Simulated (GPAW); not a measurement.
**LiH in GPAW: the effect of target pressure**

LiH:

```
Li H
1.0
     0.00000    2.03675    2.03675
     2.03675    0.00000    2.03675
     2.03675    2.03675    0.00000
Li H
1 1
Direct
  0.00000 0.00000 0.00000
  0.50000 0.50000 0.50000
```

Alike in all runs:

```yaml
Program: GPAW 26.7.0
Task: relaxation of cell and atoms
Functional: PBEsol
Potentials_or_basis: PAW data sets generated in the run's folder for this functional
Cutoff: 800 eV
Basis: pw
k_mesh: 11 × 11 × 11
Occupations: fermi-dirac, width 0.05 eV
Spin: no spin polarisation
```

Each run relaxes the cell or the atoms first.

```tsv
target pressure	target pressure	relaxed volume (Å³/atom)	gap on the mesh (eV)
0 GPa	-	7.90	2.93
2 GPa	2 GPa	7.47	2.89
5 GPa	5 GPa	7.09	2.85
10 GPa	10 GPa	6.54	2.78
20 GPa	20 GPa	?	?
30 GPa	30 GPa	5.27	2.52
```

What does the run with target pressure 20 GPa give?

Relaxed volume 5.77 Å³/atom; gap on the mesh 2.64 eV.

Worked out: A parabola through the other rows of the relaxed volume, of slope -0.0617 Å³/atom per GPa there, gives 5.65 Å³/atom, against the run's 5.77. A straight line through the other rows of the gap on the mesh, of slope -0.0134 eV per GPa, gives 2.65 eV, against the run's 2.64.

Caveats: the data sets keep Ga 3d, Li 1s and Be 1s frozen, and some such compounds lay over 1.5 % in volume off other programs; the real-space grid changes only in steps as the cell moves; an odd mesh through Γ misses points on the zone boundary, where band edges often lie; the volume moved by over 15 % at a fixed basis, so the end points are rough (some runs).

Runs at the PBE level aren't shown here.

Cost: 6 timed runs behind this (PBEsol cell relaxation; inputs of 2 atoms) needed 15 to 26 s of wall time each (median 21 s), on one thread of Arm Neoverse V2. The hosts were shared with other jobs.
